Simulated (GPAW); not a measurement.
The system is SiC (Moissanite 3C).

```xyz
2
Lattice="0.0000 2.1790 2.1790 2.1790 0.0000 2.1790 2.1790 2.1790 0.0000" Properties=species:S:1:pos:R:3 pbc="T T T"
Si    0.0000    0.0000    0.0000
C     3.2685    3.2685    3.2685
```

Base run:

| Item | Value |
| --- | --- |
| Program | GPAW 26.7.0 |
| Functional | PBE |
| Potentials or basis | GPAW PAW data sets (gpaw-data 1.2.1) |
| Cutoff | 800 eV |
| Basis | pw |
| k mesh | 10 × 10 × 10 |
| Occupations | fermi-dirac, width 0.05 eV |
| Spin | no spin polarisation |

Its results: band gap on the k mesh 1.35 eV, indirect (least direct gap 4.54 eV); pressure 4.5 GPa.

Question: After a change of settings the same cell gave: band gap on the k mesh 1.74 eV, indirect (least direct gap 5.08 eV); pressure 1.0 GPa. Which change was it?
A. functional from PBE to RPBE; potentials or basis from GPAW PAW data sets (gpaw-data 1.2.1) to the program's PAW data sets (release 1.2.1) made for this functional
B. functional from PBE to BLYP; potentials or basis from GPAW PAW data sets (gpaw-data 1.2.1) to PAW data sets generated in the run's folder for this functional
C. occupations from fermi-dirac, width 0.05 eV to gaussian, width 0.012 eV
D. functional from PBE to r2SCAN

Answer: D.

r2SCAN gives the wider gap, since meta-GGAs in the generalised Kohn-Sham scheme recover part of the derivative discontinuity.

Caveats: the PAW data sets were made with another functional, which shifts forces and pressure a little (some runs).

Wall time of the runs with 2 atoms in the input: PBE single point, 14 s; RPBE band structure, 25 s; BLYP band structure, 26 s; PBE band structure, 26 s; r2SCAN band structure, 79 s. They ran on one thread of Arm Neoverse V1. The times give a sense of scale, and aren't a controlled comparison. The hosts were shared with other jobs, which can slow a run.
